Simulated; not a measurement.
## TaRu: what symmetry allows forces and stress to be

```yaml
crystal:
  lattice:
    - [3.10310, 0.02042, 0.03865]
    - [0.02042, 3.10310, -0.03865]
    - [0.04290, -0.04290, 3.54628]
  atoms:
    - { symbol: Ta, position: [0.50165, 0.49835, 0.50860] }
    - { symbol: Ru, position: [0.99835, 0.00165, 0.99140] }
```

Level of theory: DFT PBEsol, scalar-relativistic, plane waves, PAW.

Settings: cutoff 420 eV, Γ-centred mesh 12×12×10 on the computed 2-atom cell, Gaussian smearing of 0.10 eV; no spin polarisation.

This distorted cell has space group Cm, with 2 operations.

Without a calculation: in which directions can each atom feel a force?

A force must be left unchanged by every operation that keeps its atom in place, so it lies in the space that those operations leave fixed. Atoms that the group maps onto each other feel forces of one size.
```csv
atom,site symmetry,operations at the site,equivalent to atom,allowed force (Cartesian)
Ta1,m,2,1,"in the plane normal to (0.71, 0.71, 0.00)"
Ru2,m,2,2,"in the plane normal to (0.71, 0.71, 0.00)"
```

That leaves 4 independent force components of 6, tied by 2 conditions that the forces sum to zero, so 2 remain. A relaxation in this cell that keeps the symmetry moves the atoms in these directions alone.

And the stress tensor?

It must be invariant under the point group, which leaves 4 independent components: xx = yy. Further linear relations between components hold in this frame.

Do the computed values obey this?

Yes. Forces (eV/Å):
```
Ta1 -0.027  0.027 -0.122
Ru2  0.027 -0.027  0.122
```

Stress (GPa, compression positive, xx yy zz yz xz xy): -20.44 -20.44 -22.06 1.03 -1.03 -0.55. The program imposes the same operations on density, forces and stress, so this confirms the analysis and is no independent test of the calculation.

Spin–orbit coupling is left out, which can shift energies with elements as heavy as these.

Cost: the PBEsol single point behind this (2 atoms in its input) took 18 s of wall time on one thread (processor not recorded). Launch command: `dft run input.yaml --threads 1 --pin off --max-ram 1331MiB --backend cpu --events-out ev --progress --plain --runs-dir out`. The program was a development build.
